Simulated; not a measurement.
# Structure relaxation of Ba2TaBiO6

All numbers below come from DFT PBE, scalar-relativistic, plane waves, PAW.

The start is a database structure of Ba2TaBiO6, space group Fm-3m (No. 225).

Input of the last, converged step (default PAW datasets):

```yaml
crystal:
  lattice:
    - [0.0, 4.343478, 4.343478]
    - [4.343478, 0.0, 4.343478]
    - [4.343478, 4.343478, 0.0]
  atoms:
    - { symbol: Ba, position: [0.25, 0.25, 0.25] }
    - { symbol: Ba, position: [0.75, 0.75, 0.75] }
    - { symbol: Ta, position: [0.5, 0.5, 0.5] }
    - { symbol: Bi, position: [0.0, 0.0, 0.0] }
    - { symbol: O, position: [0.269221, 0.730779, 0.730779] }
    - { symbol: O, position: [0.730779, 0.730779, 0.269221] }
    - { symbol: O, position: [0.730779, 0.269221, 0.730779] }
    - { symbol: O, position: [0.730779, 0.269221, 0.269221] }
    - { symbol: O, position: [0.269221, 0.269221, 0.730779] }
    - { symbol: O, position: [0.269221, 0.730779, 0.269221] }
basis:
  ecutwfc: 420
kpoints:
  mp_grid: { grid: [6, 6, 6] }
hamiltonian:
  xc: pbe
scf:
  occupations: { method: gaussian, width: 0.02 }
output:
  forces: true
  stress: true
  eigenvalues: true
relax:
  adjacent_minimum: "off"
  f_tol: 0.01
  max_steps: 80
  cell: { stress_tol: 0.05 }
```

Launched as:

```bash
dft run input.yaml --threads 1 --pin off --max-ram 2560MiB --backend cpu --events-out ev --progress --plain --runs-dir out
```

It took 40 s on 1 thread of Arm Neoverse V2, with other jobs on the host, peak memory 0.51 GiB.

The program printed at the end:

```
SCF converged after 5 iterations
Free energy (F): -37642.847675 eV
Harris-Foulkes:  -37642.847675 eV  (|F-HF|=1.09e-10)
Internal energy: -37642.847675 eV  (E = F + TS)
E sigma→0 (E₀):  -37642.847675 eV
Fermi energy:    11.650888 eV
--- Per-component energies (eV) ---
  E_band       = -289.999882
  E_kinetic    = 2051.073563
  E_local      = -5086.604889  (includes V_loc(G=0)·N_el)
  E_nonlocal   = 979.804069
  E_hartree    = 1819.198703
  E_xc         = -1153.671509
  E_vxc        = -1190.474890  (∫ρ·V_xc dr)
  E_paw        = -30457.324941  (= ΣΔE_a)
  E_vpaw       = -682.209427  (= ΣTr[D̂ρ^β])
  E_aug_tail   = 0.014073  (compensation charges beyond the density's cutoff)
  E_ewald      = -5795.336745
  E_smearing   =  0.000000  (= −TS)
  E_closure    = 0.000000  (closes the sum)
  Σ components = -37642.847675   (vs F -37642.847675, Δ=0.00e0)
--- Forces (eV/Å), atoms counted from 1 ---
  atom   1  Ba     0.00000000     0.00000000     0.00000000
  atom   2  Ba     0.00000000     0.00000000     0.00000000
  atom   3  Ta     0.00000000     0.00000000     0.00000000
  atom   4  Bi     0.00000000     0.00000000     0.00000000
  atom   5  O     -0.00746163     0.00000000     0.00000000
  atom   6  O      0.00000000     0.00000000    -0.00746163
  atom   7  O      0.00000000    -0.00746163     0.00000000
  atom   8  O      0.00746163     0.00000000     0.00000000
  atom   9  O      0.00000000     0.00000000     0.00746163
  atom  10  O      0.00000000     0.00746163     0.00000000
  max |Σ_I F_I| component: 2.83e-17 eV/Å
--- Stress (GPa, compression-positive) ---
       -0.030754       0.000000       0.000000
        0.000000      -0.030754       0.000000
        0.000000       0.000000      -0.030754
  P = ⅓ Tr σ = -0.0308 GPa (-0.308 kbar)
--- Relaxed structure (3 steps of the walk, 3 accepted, 1 SCFs on fresh bases) ---
  F+E_penalty+E_count = -37642.84767500 eV   max|allowed force component| = 7.462e-3 eV/Å   (the final SCF, on the basis selected at the relaxed cell)
  cell:  # Å, volume = 163.0891 Å³
    - [0.000000, 4.336423, 4.336423]
    - [4.336423, 0.000000, 4.336423]
    - [4.336423, 4.336423, 0.000000]
  atoms:
    - { symbol: Ba, position: [0.25, 0.25, 0.25] }
    - { symbol: Ba, position: [0.75, 0.75, 0.75] }
    - { symbol: Ta, position: [0.5, 0.5, 0.5] }
    - { symbol: Bi, position: [0.000000, 0.000000, 0.000000] }
    - { symbol: O, position: [0.269298, 0.730702, 0.730702] }
    - { symbol: O, position: [0.730702, 0.730702, 0.269298] }
    - { symbol: O, position: [0.730702, 0.269298, 0.730702] }
    - { symbol: O, position: [0.730702, 0.269298, 0.269298] }
    - { symbol: O, position: [0.269298, 0.269298, 0.730702] }
    - { symbol: O, position: [0.269298, 0.730702, 0.269298] }
```

Absolute energies hang on the potentials; compare differences alone.

The result has space group Fm-3m (No. 225). Ba is coordinated by 12 O at 3.07 Å; Ta has 6 O at 2.00 Å; Bi is coordinated by 6 O at 2.34 Å; O is coordinated by 1 Ta at 2.00 Å and 1 Bi at 2.34 Å.

Against the elements it lies at -2.516 eV/atom. Formation energies are uncorrected and refer to the elements' standard structures at the same level (O₂ as a molecule).

Spin–orbit coupling is left out.

A structure relaxed within its symmetry needn't be a true minimum.